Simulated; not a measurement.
Runs of the program on SiO2. Symmetry: P4_2/mnm, No. 136, tetragonal system. Conventional cell: a = 4.233 Å, b = 4.233 Å, c = 2.693 Å, α = 90.00°, β = 90.00°, γ = 90.00°. Around Si (site symmetry mmm) lie 6 O at 1.78 to 1.84 Å. O (site symmetry m2m) is surrounded by 3 Si at 1.78 to 1.84 Å. The cell comes from a database or a generator and needn't be the stable form of this composition.

```csv
task,potentials or basis,cell,cutoff (eV),gap on the mesh (eV),pressure (GPa),relaxed volume (Å³/atom)
relaxation of cell and atoms,PseudoDojo stringent (PBE files),relaxed,1252,5.11,0.0,8.03
relaxation of cell and atoms,NC,relaxed,1240,5.06,0.0,(c)
single point,built-in PAW soft_1,as given,420,5.04,(b),-
relaxation of cell and atoms,SPMS NC,relaxed,1034,5.14,0.0,8.02
relaxation of cell and atoms,built-in PAW earlier set,relaxed,900,5.05,0.0,8.05
relaxation of cell and atoms,JTH PAW,relaxed,1380,5.13,0.0,(a)
relaxation of cell and atoms,PseudoDojo standard (PBE files),relaxed,1143,5.14,0.0,8.02
relaxation of cell and atoms,built-in PAW earlier set,relaxed,930,5.03,0.0,8.05
```

Alike in all rows: level PBE; no spin polarisation; k mesh 6 × 6 × 10; smearing fermi-dirac 0.05 eV.

Q: Estimate the missing entries.

A: (a) 7.99; (b) -0.2; (c) 8.04.

Caveats: the plane-wave basis is chosen anew once the cell has moved, so the energies of steps on either side of that aren't comparable (some runs).

A k mesh can miss the band edges.

Not every run made on this cell is shown here.

Wall-clock times with 6 atoms in the input: PBE single point, 2.7 s on one thread of Intel Xeon at 2.3 GHz; PBE cell relaxation (7 runs), 28 to 79 s each on 2 threads of Arm Neoverse V1. Launch command of the longest: `dft run input.yaml --threads 2 --pin off --max-ram 5632MiB --backend cpu --events-out ev --progress --plain --runs-dir out`. The times give a sense of scale, and aren't a controlled comparison. The hosts were shared, so the times are rough. The program was a development build.
